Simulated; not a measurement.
**Zr$_{3}$N$_{2}$ (R-3c), clamped-ion strain scan**

All numbers below come from DFT PBEsol, scalar-relativistic, plane waves, PAW. The runs took a 420 eV cutoff, a Γ-centred 9×9×9 mesh and Gaussian smearing (0.15 eV). No spin polarisation. Energies are free energies at this smearing, counted from the undisturbed cell; pressure is positive in compression.

The starting cell (relaxed at this level; it needn't be the usual structure):

```xyz
10
Lattice="2.7997 1.6164 5.1927 -2.7997 1.6164 5.1927 0.0000 -3.2328 5.1927" Properties=species:S:1:pos:R:3 pbc="T T T"
Zr    0.9798   -1.6164    6.4909
Zr   -1.8897   -0.0403    6.4909
Zr    0.9099    1.6567    6.4909
Zr   -0.9099   -1.6567    9.0873
Zr    1.8897    0.0403    9.0873
Zr   -0.9798    1.6164    9.0873
N     0.0000    0.0000    5.2756
N     0.0000    0.0000    2.5135
N     0.0000    0.0000   13.0648
N     0.0000    0.0000   10.3026
```

The cell is strained by ε times the Voigt pattern (0, 1, 0, 0, 0, 0) (xx, yy, zz, yz, xz, xy; engineering shear) with fractional coordinates fixed. The cell is metallic on the mesh throughout.

| ε | ΔE (meV/atom) | stress summed along the pattern (GPa, tension positive) | pressure (GPa) |
| --- | --- | --- | --- |
| -0.1000 | 207.7 | ? | ? |
| -0.0500 | 47.6 | -22.63 | 12.5 |
| 0.0000 | 0.0 | 0.00 | 0.0 |
| 0.0250 | 10.3 | 9.13 | -5.0 |
| 0.0750 | 84.0 | 23.55 | -12.8 |

Problem. Give the withheld values.

Solution. stress summed along the pattern (GPa, tension positive) at ε = -0.1000: -50.96; pressure (GPa) at ε = -0.1000: 29.1.

Cost: 5 runs of about 13 core-minutes in all, on Arm Neoverse N1 (shared hosts).